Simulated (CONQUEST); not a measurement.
# MoP (P-6m2) in CONQUEST: further runs

One crystal, MoP, is run at these levels: PBE; tasks: single point.

Program: CONQUEST 1.3. These are calculated values, not measurements. Logs are shortened: lines on timing, memory, paths and dates and some standing lists are left out, and cuts for length are marked.

**1. Starting point**

Symmetry: P-6m2, No. 187, hexagonal system. Conventional cell: a = 3.223 Å, b = 3.223 Å, c = 3.191 Å, α = 90.00°, β = 90.00°, γ = 120.00°. Mo (site symmetry -6m2) is surrounded by 6 P at 2.45 Å. P (site symmetry -6m2) has 6 Mo at 2.45 Å as nearest neighbours.

**2. Single point, PBE**

File Conquest_input:

```
IO.Title MoP
IO.Coordinates coords.dat
IO.FractionalAtomicCoords T
IO.Iprint 2
IO.Iprint_init 1
General.NumberOfSpecies 2
General.PseudopotentialType hamann
AtomMove.TypeOfRun static
AtomMove.FullStress T
Grid.GridCutoff 120
DM.SolutionMethod diagon
Diag.MPMesh T
Diag.GammaCentred T
Diag.MPMeshX 8
Diag.MPMeshY 8
Diag.MPMeshZ 5
Diag.kT 0.00183747
minE.SCTolerance 1e-6
SC.MaxIters 100
IO.AtomChargeOutput T
%block ChemicalSpeciesLabel
1 95.940 Mo
2 30.970 P
%endblock
```

File coords.dat:

```
    6.0301160637     0.0000000000     0.0000000000
    0.0000000000     6.0905872997     0.0000000000
    0.0000000000     0.0000000000    10.5492066513
4
  0.0000000000   0.0000000000   0.0000000000 1 T T T
  0.0000000000   0.5000000000   0.5000000000 1 T T T
  0.5000000000   0.0000000000   0.3333333330 2 T T T
  0.5000000000   0.5000000000   0.8333333330 2 T T T
```

Potentials or basis: PseudoDojo NC PBE, SZP, grid cutoff 120 Ha.

On the command line:

```
$ OMP_NUM_THREADS=1 Conquest
```

What it wrote:

```text
Simulation cell dimensions:     6.0301 a0 x     6.0906 a0 x    10.5492 a0

      Atomic coordinates (a0)
         Atom         X         Y         Z  Species
            1    0.0000    0.0000    0.0000        1
            2    0.0000    3.0453    5.2746        1
            3    3.0151    0.0000    3.5164        2
            4    3.0151    3.0453    8.7910        2

         Monkhorst-Pack mesh:   8 x   8 x   5 gamma-centred
        This calculation includes non-local pseudopotentials,
         with a maximum core radius of      7.91802317

    Job title: MoP
    Job to be run: static calculation

[... 5 lines left out ...]
      Using Fermi-Dirac smearing

    Integration grid size:     32 x   32 x   60

    Integration grid spacing:  0.188 a0 x 0.190 a0 x 0.176 a0

    Number of species:  2
    --------------------------------------------------------
    |   #  mass (au)  Charge (e)  SF Rad (a0)  NSF  Label  |
    --------------------------------------------------------
    |   1     95.940      14.000        8.184   13  Mo     |
    |   2     30.970       5.000        7.042    9  P      |
    --------------------------------------------------------
          SCF tolerance:                 0.00000100
          SCF iterations:               100

    The functional used will be GGA PBE96

           radial cut-off to be used is taken to be max PAO cut-off radius for this species:    7.918023

           greatest ang. mom. for making density from PAOs:  2

           radial cut-off to be used is taken to be max PAO cut-off radius for this species:    6.725484

           greatest ang. mom. for making density from PAOs:  2
    Minimum blocs/proc is      960. Maximum blocs/proc is      960
    set_atom_dens: In set_atomic_density, electrons :      38.000000000000
 matrix_size & matrix_size_padH =           44          44

    Screened ion int: energy:    -121.092945192764 Ha

    new_SC_potl: Starting.  Tolerance:  0.10000E-05

    PulayMixSC: Starting Pulay mixing, A_up =  0.500 A_dn =  0.500
    PulayMixSC: Spin non-polarised calculation.
          Harris-Foulkes Energy            :      -154.516747827225288 Ha
          GroundState Energy (E-(1/2)TS)   :      -154.516978961754234 Ha
          Free Energy (E-TS)               :      -154.517210096283208 Ha
          DFT Total Energy                 :      -154.276064668695597 Ha
          Total number of electrons        :        38.000000000000256
    PulayMixSC: Pulay iteration     1 residual:              0.51623E-02
          Harris-Foulkes Energy            :      -154.470573340903456 Ha
          GroundState Energy (E-(1/2)TS)   :      -154.470804415870674 Ha
          Free Energy (E-TS)               :      -154.471035490837863 Ha
          DFT Total Energy                 :      -154.353514460066776 Ha
          Total number of electrons        :        38.000012712541718
    PulayMixSC: Pulay iteration     2 residual:              0.34023E-02
          Harris-Foulkes Energy            :      -154.437961623341465 Ha
          GroundState Energy (E-(1/2)TS)   :      -154.438193206530315 Ha
          Free Energy (E-TS)               :      -154.438424789719193 Ha
          DFT Total Energy                 :      -154.435919779384506 Ha
          Total number of electrons        :        38.000017266116480
    PulayMixSC: Pulay iteration     3 residual:              0.82062E-03
          Harris-Foulkes Energy            :      -154.436998351464752 Ha
          GroundState Energy (E-(1/2)TS)   :      -154.437240675995213 Ha
          Free Energy (E-TS)               :      -154.437483000525646 Ha
          DFT Total Energy                 :      -154.436780791781587 Ha
          Total number of electrons        :        38.000026851080776
    PulayMixSC: Pulay iteration     4 residual:              0.15987E-03
          Harris-Foulkes Energy            :      -154.436939326753702 Ha
          GroundState Energy (E-(1/2)TS)   :      -154.437178023673567 Ha
          Free Energy (E-TS)               :      -154.437416720593433 Ha
          DFT Total Energy                 :      -154.436897978459086 Ha
          Total number of electrons        :        38.000025105684983
    PulayMixSC: Pulay iteration     5 residual:              0.66571E-04
          Harris-Foulkes Energy            :      -154.436925383102277 Ha
          GroundState Energy (E-(1/2)TS)   :      -154.437164960135931 Ha
          Free Energy (E-TS)               :      -154.437404537169584 Ha
          DFT Total Energy                 :      -154.436925087535940 Ha
          Total number of electrons        :        38.000026177425468
    PulayMixSC: Pulay iteration     6 residual:              0.58798E-05
          Harris-Foulkes Energy            :      -154.436925595719231 Ha
          GroundState Energy (E-(1/2)TS)   :      -154.437165125458563 Ha
          Free Energy (E-TS)               :      -154.437404655197923 Ha
          DFT Total Energy                 :      -154.436925593236936 Ha
          Total number of electrons        :        38.000026474574639
    PulayMixSC: Pulay iteration     7 residual:              0.58143E-06
    PulayMixSC: Reached SCF tolerance of  0.58143E-06 after      7 iterations
      | Number of electrons      =        38.000026
      |* band energy as 2Tr[K.H] =       -36.390422558164175 Ha
      |  screened ion-ion energy =      -121.092945192764205 Ha
      |  Ha correction           =         1.843676020659919 Ha
      |  XC correction           =         1.202786143785226 Ha
      | GS Energy as E-(1/2)TS   =      -154.437165125458563 Ha
      | Free Energy as E-TS      =      -154.437404655197923 Ha
      |* Harris-Foulkes energy   =      -154.436925595719231 Ha
      |* DFT total energy        =      -154.436925593236936 Ha
      |  estimated accuracy      =        -0.000000002482295 Ha

    force: Forces on atoms (Ha/a0)
    force:  Atom   X              Y              Z
    force:     1   0.0000000000   0.0000000000   0.0002850851
    force:     2  -0.0000000000  -0.0000000000   0.0002850851
    force:     3  -0.0000000000   0.0000000000  -0.0003252995
    force:     4   0.0000000000  -0.0000000000  -0.0003252994

    force: Maximum force :        0.00032530(Ha/a0) on atom         3 in z direction
    force: Force Residual:        0.00030585 Ha/a0
    force: Total stress:        -10.72334641     0.00000000     0.00000000 GPa
                             0.00000000    -7.89211952     0.00000000
                             0.00000000     0.00000000    -7.62257265
    force: Average pressure:      8.74601286 GPa

    force: Finished force
    get_E_and_F: Change in energy during last step of electronic optimisation: -0.21262E-06

    BIBLIOGRAPHY: Please consider citing the following references in the conquest.bib file

    CONQUEST:         Bowler2002pt, Miyazaki2004, Nakata2020
    Basis:            Bowler2019
    DM:               Bowler:2006xr
    Pseudopotentials: Hamann2013, Bowler2019
    XC functional:    Perdew1996
```

Wall time 50 s (1 thread of Intel Xeon Platinum 8488C (Sapphire Rapids), shared host); peak memory 0.55 GiB.

What came out:

| Property | Result |
| --- | --- |
| Free energy | -4202.4559 eV |
| Pressure | 8.7 GPa |
| Largest force | 0.017 eV/Å |
| Band gap on the k mesh | none (metal or under the smearing width) |
| Mulliken charges | Mo +0.36; P -0.36 e |

Forces on the atoms (eV/Å):
```
Mo   0.000  0.000  0.015
Mo   0.000  0.000  0.015
P    0.000  0.000 -0.017
P    0.000  0.000 -0.017
```

Caveat: the atomic basis is small; Mulliken charges move with the basis; the basis of atomic orbitals isn't converged, which shifts pressures, moduli and gaps.

**3. Single point, PBE**

Conquest_input is that of step 2.

coords.dat is that of step 2.

Potentials or basis: PseudoDojo NC PBE, SZ, grid cutoff 120 Ha.

On the command line:

```
$ OMP_NUM_THREADS=1 Conquest
```

What it wrote:

```text
Simulation cell dimensions:     6.0301 a0 x     6.0906 a0 x    10.5492 a0

      Atomic coordinates (a0)
         Atom         X         Y         Z  Species
            1    0.0000    0.0000    0.0000        1
            2    0.0000    3.0453    5.2746        1
            3    3.0151    0.0000    3.5164        2
            4    3.0151    3.0453    8.7910        2

         Monkhorst-Pack mesh:   8 x   8 x   5 gamma-centred
        This calculation includes non-local pseudopotentials,
         with a maximum core radius of      7.91802317

    Job title: MoP
    Job to be run: static calculation

    Ground state search:
      Support functions represented with PAO basis
      1:1 PAO to SF mapping
      Non-spin-polarised electrons
      Solving for the K matrix using diagonalisation
      Using Fermi-Dirac smearing

    Integration grid size:     32 x   32 x   60

    Integration grid spacing:  0.188 a0 x 0.190 a0 x 0.176 a0

    Number of species:  2
    --------------------------------------------------------
    |   #  mass (au)  Charge (e)  SF Rad (a0)  NSF  Label  |
    --------------------------------------------------------
    |   1     95.940      14.000        8.184   10  Mo     |
    |   2     30.970       5.000        7.042    4  P      |
    --------------------------------------------------------
          SCF tolerance:                 0.00000100
          SCF iterations:               100

    The functional used will be GGA PBE96

           radial cut-off to be used is taken to be max PAO cut-off radius for this species:    7.918023

           greatest ang. mom. for making density from PAOs:  2

           radial cut-off to be used is taken to be max PAO cut-off radius for this species:    6.725484

           greatest ang. mom. for making density from PAOs:  1
    Minimum blocs/proc is      960. Maximum blocs/proc is      960
    set_atom_dens: In set_atomic_density, electrons :      38.000000000000
 matrix_size & matrix_size_padH =           28          28

    Screened ion int: energy:    -121.092945192764 Ha

    new_SC_potl: Starting.  Tolerance:  0.10000E-05

    PulayMixSC: Starting Pulay mixing, A_up =  0.500 A_dn =  0.500
    PulayMixSC: Spin non-polarised calculation.
          Harris-Foulkes Energy            :      -154.316762386250872 Ha
          GroundState Energy (E-(1/2)TS)   :      -154.317021605454840 Ha
          Free Energy (E-TS)               :      -154.317280824658837 Ha
          DFT Total Energy                 :      -154.239897557708503 Ha
          Total number of electrons        :        38.000000000000256
    PulayMixSC: Pulay iteration     1 residual:              0.29123E-02
          Harris-Foulkes Energy            :      -154.293869364175066 Ha
          GroundState Energy (E-(1/2)TS)   :      -154.294112839478316 Ha
          Free Energy (E-TS)               :      -154.294356314781567 Ha
          DFT Total Energy                 :      -154.278378751316097 Ha
          Total number of electrons        :        38.000012266662289
    PulayMixSC: Pulay iteration     2 residual:              0.12953E-02
          Harris-Foulkes Energy            :      -154.288821119907453 Ha
          GroundState Energy (E-(1/2)TS)   :      -154.289078172866681 Ha
          Free Energy (E-TS)               :      -154.289335225825937 Ha
          DFT Total Energy                 :      -154.288645636043725 Ha
          Total number of electrons        :        38.000017030021347
    PulayMixSC: Pulay iteration     3 residual:              0.35657E-03
          Harris-Foulkes Energy            :      -154.288769524241133 Ha
          GroundState Energy (E-(1/2)TS)   :      -154.289027273505184 Ha
          Free Energy (E-TS)               :      -154.289285022769235 Ha
          DFT Total Energy                 :      -154.288735483903622 Ha
          Total number of electrons        :        38.000024465786353
    PulayMixSC: Pulay iteration     4 residual:              0.73174E-04
          Harris-Foulkes Energy            :      -154.288758457838100 Ha
          GroundState Energy (E-(1/2)TS)   :      -154.289016211897263 Ha
          Free Energy (E-TS)               :      -154.289273965956426 Ha
          DFT Total Energy                 :      -154.288754829160439 Ha
          Total number of electrons        :        38.000026733814842
    PulayMixSC: Pulay iteration     5 residual:              0.18505E-04
          Harris-Foulkes Energy            :      -154.288756923895846 Ha
          GroundState Energy (E-(1/2)TS)   :      -154.289014749788919 Ha
          Free Energy (E-TS)               :      -154.289272575681963 Ha
          DFT Total Energy                 :      -154.288756883067350 Ha
          Total number of electrons        :        38.000027425477619
    PulayMixSC: Pulay iteration     6 residual:              0.21092E-05
          Harris-Foulkes Energy            :      -154.288756644623561 Ha
          GroundState Energy (E-(1/2)TS)   :      -154.289014460658535 Ha
          Free Energy (E-TS)               :      -154.289272276693538 Ha
          DFT Total Energy                 :      -154.288756644020282 Ha
          Total number of electrons        :        38.000026800000654
    PulayMixSC: Pulay iteration     7 residual:              0.25841E-06
    PulayMixSC: Reached SCF tolerance of  0.25841E-06 after      7 iterations
      | Number of electrons      =        38.000027
      |* band energy as 2Tr[K.H] =       -35.340401461753657 Ha
      |  screened ion-ion energy =      -121.092945192764205 Ha
      |  Ha correction           =         0.890948610695397 Ha
      |  XC correction           =         1.253647795560415 Ha
      | GS Energy as E-(1/2)TS   =      -154.289014460658535 Ha
      | Free Energy as E-TS      =      -154.289272276693538 Ha
      |* Harris-Foulkes energy   =      -154.288756644623561 Ha
      |* DFT total energy        =      -154.288756644020282 Ha
      |  estimated accuracy      =        -0.000000000603279 Ha

    force: Forces on atoms (Ha/a0)
    force:  Atom   X              Y              Z
    force:     1   0.0000000000   0.0000000000   0.0003832664
    force:     2  -0.0000000000   0.0000000000   0.0003832664
    force:     3   0.0000000000   0.0000000000  -0.0003874094
    force:     4   0.0000000000  -0.0000000000  -0.0003874094

    force: Maximum force :        0.00038741(Ha/a0) on atom         4 in z direction
    force: Force Residual:        0.00038534 Ha/a0
    force: Total stress:        -32.80498468     0.00000000     0.00000000 GPa
                             0.00000000   -24.84163083     0.00000000
                             0.00000000     0.00000000   -24.68635629
    force: Average pressure:     27.44432394 GPa

    force: Finished force
    get_E_and_F: Change in energy during last step of electronic optimisation:  0.27927E-06

    BIBLIOGRAPHY: Please consider citing the following references in the conquest.bib file

    CONQUEST:         Bowler2002pt, Miyazaki2004, Nakata2020
    Basis:            Bowler2019
    DM:               Bowler:2006xr
    Pseudopotentials: Hamann2013, Bowler2019
    XC functional:    Perdew1996
```

Wall time 24 s (1 thread of Intel Xeon Platinum 8488C (Sapphire Rapids), shared host); peak memory 0.37 GiB.

Results:

| Item | Value |
| --- | --- |
| Free energy | -4198.4250 eV |
| Pressure | 27.4 GPa |
| Largest force | 0.020 eV/Å |
| Band gap on the k mesh | none (metal or under the smearing width) |
| Mulliken charges | Mo +0.29; P -0.29 e |

Forces on the atoms (eV/Å):
```
Mo   0.000  0.000  0.020
Mo   0.000  0.000  0.020
P    0.000  0.000 -0.020
P    0.000  0.000 -0.020
```

Caveat: the atomic basis is small; Mulliken charges move with the basis; so large a pressure means that the cell lies far from this level's equilibrium, or that cutoff or potentials fall short; the basis of atomic orbitals isn't converged, which shifts pressures, moduli and gaps.

**4. Single point, PBE (atoms moved at random, drawn with an rms of 0.05 Å)**

Conquest_input is that of step 3.

File coords.dat:

```
    6.0301160637     0.0000000000     0.0000000000
    0.0000000000     6.0905872997     0.0000000000
    0.0000000000     0.0000000000    10.5492066513
4
  0.0014200000   0.0082440000   0.0021440000 1 T T T
  0.0014200000   0.5082440000   0.5021440000 1 T T T
  0.4901150000   0.0126545000   0.3387085000 2 T T T
  0.4901150000   0.5126545000   0.8387085000 2 T T T
```

Potentials or basis: PseudoDojo NC PBE, DZP, grid cutoff 120 Ha.

On the command line:

```
$ OMP_NUM_THREADS=1 Conquest
```

Run time: 95 s. Hardware: 1 thread of Intel Xeon Platinum 8488C (Sapphire Rapids), shared host; peak memory 0.81 GiB.

Results (log left out):

| Item | Value |
| --- | --- |
| Free energy | -4203.1750 eV |
| Pressure | 6.3 GPa |
| Largest force | 0.655 eV/Å |
| Band gap on the k mesh | none (metal or under the smearing width) |
| Mulliken charges | Mo +0.64; P -0.64 e |

Forces in eV/Å, atoms in the order of the input:
```
Mo  -0.543  0.239  0.278
Mo  -0.543  0.239  0.278
P    0.544 -0.221 -0.285
P    0.544 -0.221 -0.285
```

Stress tensor (GPa, compression positive):
```
 6.92 -0.17 -0.19
-0.17  7.01  0.67
-0.19  0.67  5.11
```

Caveat: Mulliken charges move with the basis; the basis of atomic orbitals isn't converged, which shifts pressures, moduli and gaps.

(Continued in part 2 of 2.)
